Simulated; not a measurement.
# 4 guesses for InSe and where they end

Theory: DFT PBE, scalar-relativistic, plane waves, PAW. All cells share a 420 eV cutoff and Γ-centred k meshes spaced at most about 0.3 Å⁻¹ (about 0.25 or finer for metals, 2π included). No spin polarisation in the final relaxations.

Each guess was relaxed in cell and atoms at zero pressure, within the symmetry of its start. All energies are static (0 K, no zero-point motion). Coordination counts Se atoms around In (those within 1.25 times the shortest such distance or 1.15 times the sum of covalent radii, 1.27 where that leaves under three; a plus sign parts nearer from farther groups; the shortest distance is added where it exceeds 1.18 times the sum of covalent radii).

| guess | made from | start group | V start (Å³/atom) | end group | V end (Å³/atom) | coordination at the end | gap on mesh (eV) | E over the lowest end (meV/atom) |
| --- | --- | --- | --- | --- | --- | --- | --- | --- |
| 1 | random cell | Fd-3m | 30.1 | Fd-3m | 24.9 | In 4+6 from 3.2 Å | 0 | 601 |
| 2 | a cell from COD that may be a prediction | R3m | 28.8 | R3m | 33.3 | In 3 | 0.70 | 0 |
| 3 | a cell as deposited in COD | P6_3/mmc | 30.1 | P6_3/mmc | 33.8 | In 3 | 0.80 | 0 |
| 4 | WN type | Fm-3m | 21.8 | ? | ? | ? | ? | ? |

Guess 4 as it starts:

```yaml
crystal:
  lattice:
    - [0.00000, 2.79190, 2.79190]
    - [2.79190, 0.00000, 2.79190]
    - [2.79190, 2.79190, 0.00000]
  atoms:
    - { symbol: In, position: [0.00000, 0.00000, 0.00000] }
    - { symbol: Se, position: [0.50000, 0.50000, 0.50000] }
```

Q: Fill in the missing row: what does this guess relax into, and where does it rank?

A: It ends in the rock salt type, space group Fm-3m (No. 225), with a = 5.925 Å, 26.0 Å³/atom and no gap. It lies 91 meV/atom over the lowest end, above guess 2 and below guess 1. Counting Se atoms around In, this end has In 6 and the lowest (guess 3) has In 3.

```cif
data_structure
_symmetry_space_group_name_H-M 'Fm-3m'
_symmetry_Int_Tables_number 225
_cell_length_a 5.9255
_cell_length_b 5.9255
_cell_length_c 5.9255
_cell_angle_alpha 90.000
_cell_angle_beta 90.000
_cell_angle_gamma 90.000
_cell_volume 208.05
loop_
_atom_site_label
_atom_site_type_symbol
_atom_site_symmetry_multiplicity
_atom_site_Wyckoff_symbol
_atom_site_fract_x
_atom_site_fract_y
_atom_site_fract_z
_atom_site_occupancy
In1 In 4 a 0.00000 0.00000 0.00000 1
Se1 Se 4 b 0.50000 0.00000 0.00000 1
```

Formation energies are uncorrected and refer to the elements' standard structures at the same level.

Q: Is the lowest end bound against the elements?

A: Yes: its formation energy is −0.526 eV/atom. Whether it is stable depends on the other phases of the system, which aren't compared here.

The k mesh leaves some 4 meV/atom of noise in the energy of each metallic cell. Weakly bound directions are ill-defined at this level, which has no dispersion term (P6_3/mmc, R3m), and this can change margins and order among such cells. Kohn–Sham gaps at this level usually fall short of measured ones. In Fm-3m an odd number of electrons in the primitive cell allows no gap without spin; a larger cell or a magnetic state could open one. A magnetic state wasn't ruled out in cells without spin, among them Fd-3m. The reference form of Se is held partly by dispersion forces, which this level lacks. Cells relaxed within their symmetry can be saddle points. Some structure types and database cells were kept out of the candidates from the start, so a known form may be missing.

Time and hardware: 4 of the runs behind this (PBE cell relaxation; inputs of 2 to 8 atoms) needed 32 s to 3.2 min of wall time each, on one thread of Intel Xeon Platinum 8375C (Ice Lake). Launch command: `dft run input.yaml --threads 1 --pin off --max-ram 2560MiB --backend cpu --events-out ev --progress --plain --runs-dir out`. The hosts were shared, so the times are rough. The program was a development build.
